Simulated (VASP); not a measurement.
Input of a VASP 6.6.1 run:

INCAR

```
SYSTEM = PtS
  PREC = Accurate
  ENCUT = 600
  EDIFF = 1E-7
  ISMEAR = 0
  SIGMA = 0.02
  LREAL = .False.
  LASPH = .True.
  NELM = 60
  ALGO = Normal
  ISIF = 3
  LWAVE = .False.
  LCHARG = .False.
  GGA = PS
  IBRION = 2
  NSW = 90
  EDIFFG = -0.005
```

Contents of KPOINTS:

```
regular mesh
0
Gamma
  10 10 6
  0 0 0
```

The input POSCAR:

```
PtS
1.0
    3.4944617300      0.0000000000      0.0000000000
    0.0000000000      3.4944617300      0.0000000000
    0.0000000000      0.0000000000      6.1162938900
Pt S
2 2
Direct
    0.5000000000      0.0000000000      0.5000000000
    0.0000000000      0.5000000000      0.0000000000
    0.0000000000      0.0000000000      0.7500000000
    0.0000000000      0.0000000000      0.2500000000
```

Potentials or basis: VASP PAW PBE potentials, release 64 (Pt, S).

The run is started by

```bash
$ cat potpaw_PBE.64/Pt/POTCAR potpaw_PBE.64/S/POTCAR > POTCAR
$ mpirun -np 1 vasp_std > vasp.out
```

Task: What does it give for the relaxed volume?

Result: 18.31 Å³/atom.

Task: Estimate the relaxed cell.

Result: a = 3.474 Å, b = 3.474 Å, c = 6.068 Å, α = 90.00°, β = 90.00°, γ = 90.00°.

Task: Predict the space group after relaxing (to 0.05 Å).

Result: P4_2/mmc (No. 131).

Final structure:
```
Pt S
1.0
     3.47405    0.00000    0.00000
     0.00000    3.47405    0.00000
     0.00000    0.00000    6.06830
Pt S
2 2
Cartesian
  1.7370 3.4741 3.0342
  3.4741 1.7370 0.0000
  3.4741 0.0000 4.5512
  0.0000 0.0000 1.5171
```

Caveat: the PAW data sets were made with another functional, which shifts forces and pressure a little.

Time and hardware: the PBEsol cell relaxation behind this (4 atoms in its input) took 4.7 min of wall time on one MPI rank of Intel Xeon Platinum 8488C (Sapphire Rapids). The host was shared, so the time is rough.
